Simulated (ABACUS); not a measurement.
GaHO2:

```
CELL_PARAMETERS angstrom
2.96465 0.00000 0.00000
0.00000 4.33356 0.00000
0.00000 0.00000 4.90007
ATOMIC_POSITIONS crystal
Ga 0.00000 0.77525 0.00125
Ga 0.50000 0.22475 0.50125
O 0.50000 0.00880 0.85026
O 0.00000 0.99120 0.35026
O 0.50000 0.49504 0.14305
O 0.00000 0.50496 0.64305
H 0.00000 0.69493 0.51875
H 0.50000 0.30507 0.01875
```

The cell comes from a database or a generator and needn't be the stable form of this composition.

Base run:

```yaml
Program: ABACUS 3.10.1
Functional: PBE
Potentials_or_basis: PseudoDojo NC SR 0.4.1 PBE standard
Cutoff: 1143 eV
Density_cutoff: 4572 eV
Basis: plane waves
k_mesh: 9 × 6 × 6
Occupations: fermi-dirac, width 0.05 eV
Spin: no spin polarisation
```

Its results: band gap on the k mesh 3.46 eV, direct; pressure 7.1 GPa; largest force 0.121 eV/Å.

Task: The run is repeated on the same cell with these changes: cutoff from 1143 eV to 1361 eV; density cutoff from 4572 eV to 5442 eV; basis from plane waves to DZP LCAO (the cutoffs set its grid). What comes out?

Result: Band gap on the k mesh 3.43 eV, direct; pressure 9.9 GPa; largest force 0.754 eV/Å.

Caveats: there are fewer bands than atomic start orbitals, so a level may be missed at k points of high symmetry (some runs); the atomic orbitals were generated for these runs and aren't a published set (some runs); the basis of atomic orbitals isn't converged, which shifts pressures, moduli and gaps (some runs).

Time and hardware: of two timed runs behind this (PBE single point; inputs of 8 atoms), the shorter took 16 s of wall time and the longer 96 s, on 4 MPI ranks of Intel Xeon 6975P-C (Granite Rapids) or Intel Xeon Platinum 8488C (Sapphire Rapids). Launch command: `OMP_NUM_THREADS=1 mpirun -np 4 abacus > log`. The hosts were shared with other jobs, which can slow a run.
